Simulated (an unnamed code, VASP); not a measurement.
# TiH2: VASP beside the unnamed code

```xyz
3
Lattice="-1.5965 1.5965 2.1335 1.5965 -1.5965 2.1335 1.5965 1.5965 -2.1335" Properties=species:S:1:pos:R:3 pbc="T T T"
Ti    0.0000    0.0000    0.0000
H     1.5965    0.0000    1.0668
H     0.0000    1.5965    1.0668
```

Alike in both runs: task relaxation of cell and atoms; functional BLYP; dispersion D3(BJ); k mesh 12 × 12 × 12; occupations fermi-dirac, width 0.02 eV; no spin polarisation.

|  | VASP | unnamed code |
| --- | --- | --- |
| version | VASP 6.6.1 | unnamed code |
| potentials or method | VASP PAW PBE potentials, release 54 (Ti_sv, H) | unnamed-code PAW |
| plane-wave cutoff (eV) | 600 | 420 |
| valence electrons in the cell | 14 | 14 |

The unnamed code gave:

| Quantity | Value |
| --- | --- |
| relaxed volume (Å³/atom) | 6.71 |
| relaxed cell length with the largest relative difference (Å) | 3.020 |
| energy change over the relaxation (meV/atom) | -18 |

Question: Estimate VASP's values.

Answer: Relaxed volume (Å³/atom): 6.73; relaxed cell length with the largest relative difference (Å): 3.022; energy change over the relaxation (meV/atom): -17.

Caveats: the PAW data sets were made with another functional, which shifts forces and pressure a little (VASP); pairwise dispersion overbinds metals, which lowers pressure and volume (VASP); the plane-wave basis is chosen anew once the cell has moved, so the energies of steps on either side of that aren't comparable (unnamed code); the PAW data sets come from PBE, with cores solved anew for the run's functional, which leaves a small shift of forces and pressure (unnamed code).

How long it took:

|  | VASP | unnamed code |
| --- | --- | --- |
| wall time | not given | 42 s |
| run on | 1 core | 2 threads |
| processor | Intel Xeon Platinum 8488C (Sapphire Rapids) | Intel Xeon at 2.5 GHz (Skylake/Cascade Lake) |
| launch command | `mpirun -np 1 vasp_std > vasp.out` | `dft run input.yaml --threads 2 --pin off --max-ram 5632MiB --backend cpu --events-out ev --progress --plain --runs-dir out` |

Each time is that of a single run on a shared host, so it is rough. The unnamed code's time covers its whole relaxation, of 8 steps. The unnamed code was a development build. These times show the scale of the cost.
